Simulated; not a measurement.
# Straining YTe

The calculation used DFT PBEsol, scalar-relativistic, plane waves, PAW. Settings: 420 eV cutoff, 12×12×10 k-mesh, Gaussian smearing of 0.10 eV, no spin polarisation.

The relaxed crystal:

```
Y Te
1.0
     3.03980    3.03980    0.00000
    -3.03980    3.03980    0.00000
     0.00000    0.00000    6.07959
Y Te
2 2
Direct
  0.00000 0.00000 0.00000
  0.50000 0.50000 0.50000
  0.50000 0.50000 0.00000
  0.00000 0.00000 0.50000
```

Deformation: c alone is stretched, the rest of the cell is held and the atoms relax, all within the symmetry that the strain leaves. Energies are extrapolated to zero smearing. On this cell's mesh the reference holds a stress of up to 0.12 GPa.

```tsv
strain (%)	ΔE (meV/atom)	a (Å)	b (Å)	c (Å)
-4.5	38.0	4.299	4.299	5.806
-3.0	15.5	4.299	4.299	5.897
-1.5	3.4	4.299	4.299	5.988
+0.0	0.0	4.299	4.299	6.080
+1.5	3.8	4.299	4.299	6.171
+3.0	13.4	4.299	4.299	6.262
+4.5	27.5	4.299	4.299	6.353
```

(1) What stiffness (1/V) d²E/dε² at zero strain does a cubic fit over all points give?

Answers

(1) A cubic fit gives (1/V) d²E/dε² = 185 GPa at zero strain (the elastic constant along c at held a and b).

Cost: 7 of the runs behind this (PBEsol single point; inputs of 4 atoms) took 8.5 to 13 s of wall time each (median 9.6 s), on one thread of AMD EPYC 9R45 (Zen 5). Launch command: `dft run input.yaml --threads 1 --pin off --max-ram 2560MiB --backend cpu --events-out ev --progress --plain --runs-dir out`. The hosts were shared with other jobs. The program was a development build.
